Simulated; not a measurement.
Wanted: the native input for a run.

```
Task                      : optical spectrum
Functional                : r2SCAN-PBE
Potentials or basis       : all-electron LAPW, scalar-relativistic
Cutoff                    : 259 eV (chosen from the basis error)
Basis error allowed       : 0.002 eV/atom
k mesh                    : 8 × 8 × 5
Occupations               : fermi-dirac, width 0.05 eV
Spin                      : no spin polarisation
Optics k mesh             : 8 × 8 × 5
Broadening                : 0.15 eV
Sphere radius (all atoms) : 1.159 Å
```

CaSi2:

```
Ca Si
1.0
     3.85000    0.00000    0.00000
    -1.92500    3.33420    0.00000
     0.00000    0.00000    5.20000
Ca Si
1 2
Direct
  0.97255 0.98059 0.00263
  0.68155 0.35272 0.58916
  0.34098 0.68726 0.40919
```

The cell isn't the ideal one: atoms moved at random.

The input as run:

input.yaml

```yaml
crystal:
  lattice:
    - [3.85, 0.0, 0.0]
    - [-1.925, 3.3341978046, 0.0]
    - [0.0, 0.0, 5.2]
  atoms:
    - { symbol: Ca, position: [-0.02745, -0.019412, 0.002626] }
    - { symbol: Si, position: [0.681552, 0.352723, 0.589163] }
    - { symbol: Si, position: [0.340983, 0.687258, 0.409193] }
kpoints:
  mp_grid: { grid: [8, 8, 5] }
scf:
  occupations: { method: fermi_dirac, width: 0.05 }
hamiltonian:
  xc: { exchange: r2scan, correlation: pbe }
  pseudopotentials:
    kind: all_electron
    lapw: { basis_error: 0.002, muffin_tin_radii: { Ca: 1.159, Si: 1.159 } }
output:
  eigenvalues: true
  optics:
    e_range: [0, 10]
    de: 0.1
    sigma: 0.15
    nscf_kmesh: { grid: [8, 8, 5] }
```

Potentials or basis: all-electron LAPW, scalar-relativistic.

Launch:

```console
$ dft run input.yaml --threads 2 --pin off --max-ram 6144MiB --backend cpu --events-out ev --progress --plain --runs-dir out
```

It gave:

```
Band gap on the k mesh : none (metal or under the smearing width)
```

Caveat: local fields are left out; spectra need much finer meshes, so this one isn't converged; independent-particle spectra lack excitons; the intraband (Drude) part of a metal's response may be missing.

Run time: 4 min on 2 threads of Intel(R) Xeon(R) Processor @ 2.70GHz, with other jobs on the host, peak memory 0.99 GiB.
